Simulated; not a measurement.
Gd2CCl2:

```
CELL_PARAMETERS angstrom
3.76330 0.00000 0.00000
-1.88165 3.25911 0.00000
0.00000 0.00000 9.45930
ATOMIC_POSITIONS crystal
Gd 0.66667 0.33333 0.64525
Gd 0.33333 0.66667 0.35475
Cl 0.66667 0.33333 0.16570
Cl 0.33333 0.66667 0.83430
C 0.00000 0.00000 0.50000
```

| Property | Result |
| --- | --- |
| Program | unnamed code |
| Task | relaxation of cell and atoms |
| Functional | PBEsol |
| Potentials or basis | built-in PAW |
| Cutoff | 420 eV (not typed: the program's choice for these potentials) |
| k mesh | 8 × 8 × 3 |
| Occupations | fermi-dirac, width 0.05 eV |
| Spin | collinear spin, ferromagnetic start |
| Starting moments | [7.0, 7.0, 0.0, 0.0, 0.0] μB |

At the start: volume 23.20 Å³/atom.

Question: Where does the relaxation end?

Answer: It ends after 8 steps and the volume is 23.06 Å³/atom (-0.6 %); space group P-3m1 (No. 164, to 0.05 Å); moment 14.00 μB per cell.

The path:
| step | energy change (eV) | largest force (eV/Å) | volume (Å³) |
| --- | --- | --- | --- |
| 1 | 0.0000 | 0.4736 | 116.02 |
| 2 | -0.0533 | 0.1892 | 112.21 |
| 3 | -0.0576 | 0.0676 | 114.09 |
| 4 | -0.0584 | 0.0004 | 114.10 |
| 5 | -0.0585 | 0.0106 | 114.38 |
| 6 | -0.0584 | 0.0087 | 115.09 |
| 7 | -0.0583 | 0.0018 | 115.31 |
| 8 | -0.0582 | 0.0019 | 115.31 |

Final structure:
```
Gd Cl C
1.0
     3.72002    0.00000    0.00000
    -1.86001    3.22163    0.00000
     0.00000    0.00000    9.62173
Gd Cl C
2 2 1
Cartesian
  1.8600 1.0739 6.1727
  0.0000 2.1478 3.4490
  1.8600 1.0739 1.7174
  0.0000 2.1478 7.9044
  0.0000 0.0000 4.8109
```

Caveat: the plane-wave basis is chosen anew once the cell has moved, so the energies of steps on either side of that aren't comparable; this functional lacks dispersion, which binds the layers, so the pressure and a relaxed spacing across them are unreliable; without U or exact exchange the f levels are misplaced, which can shift volumes; the PAW data sets come from PBE, with cores solved anew for the run's functional, which leaves a small shift of forces and pressure.

Run time: the PBEsol cell relaxation behind this (5 atoms in its input) needed 1.9 min of wall time on 2 threads of AMD EPYC 7R43 (Zen 3), with a peak memory of 0.57 GiB. The command was `dft run input.yaml --threads 2 --pin off --max-ram 5632MiB --backend cpu --events-out ev --progress --plain --runs-dir out`. The host was shared, and the program was a development build.
